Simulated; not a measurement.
PdPt:

```
Pt Pd
1.0
     1.38340    0.79871    4.56037
    -1.38340    0.79871    4.56037
     0.00000   -1.59741    4.56037
Pt Pd
1 1
Cartesian
  0.0000 0.0000 6.8406
  0.0000 0.0000 0.0000
```

The cell comes from a database or a generator and needn't be the stable form of this composition.

- Program: an electronic-structure code
- Task: relaxation of cell and atoms
- Functional: PBEsol
- Potentials or basis: built-in PAW
- Cutoff: 420 eV (not typed: the program's choice for these potentials)
- k mesh: 11 × 11 × 11
- Occupations: fermi-dirac, width 0.05 eV
- Spin: no spin polarisation

At the start: volume 15.12 Å³/atom.

Problem. How do energy, volume and symmetry change on relaxing?

Solution. It ends after 5 steps and the volume is 14.74 Å³/atom (-2.5 %); space group R-3m (No. 166, to 0.05 Å).

The path:
```
step  energy change (eV)  largest force (eV/Å)  volume (Å³)
   1              0.0000                0.0000        30.23
   2             -0.0151                0.0000        29.53
   3             -0.0153                0.0000        29.47
   4             -0.0153                0.0000        29.48
   5             -0.0150                0.0000        29.48
```

Final structure:
```
Pt Pd
1.0
     1.37638    0.79465    4.49185
    -1.37638    0.79465    4.49185
     0.00000   -1.58930    4.49185
Pt Pd
1 1
Direct
  0.50000 0.50000 0.50000
  0.00000 0.00000 0.00000
```

Caveat: the plane-wave basis is chosen anew once the cell has moved, so the energies of steps on either side of that aren't comparable; the PAW data sets come from PBE, with cores solved anew for the run's functional, which leaves a small shift of forces and pressure.

Cost: the PBEsol cell relaxation behind this (2 atoms in its input) needed 16 s on 2 threads of Arm Neoverse V2, with a peak memory of 0.38 GiB. The command was `dft run input.yaml --threads 2 --pin off --max-ram 5632MiB --backend cpu --events-out ev --progress --plain --runs-dir out`. The host was shared with other jobs. The program was a development build.
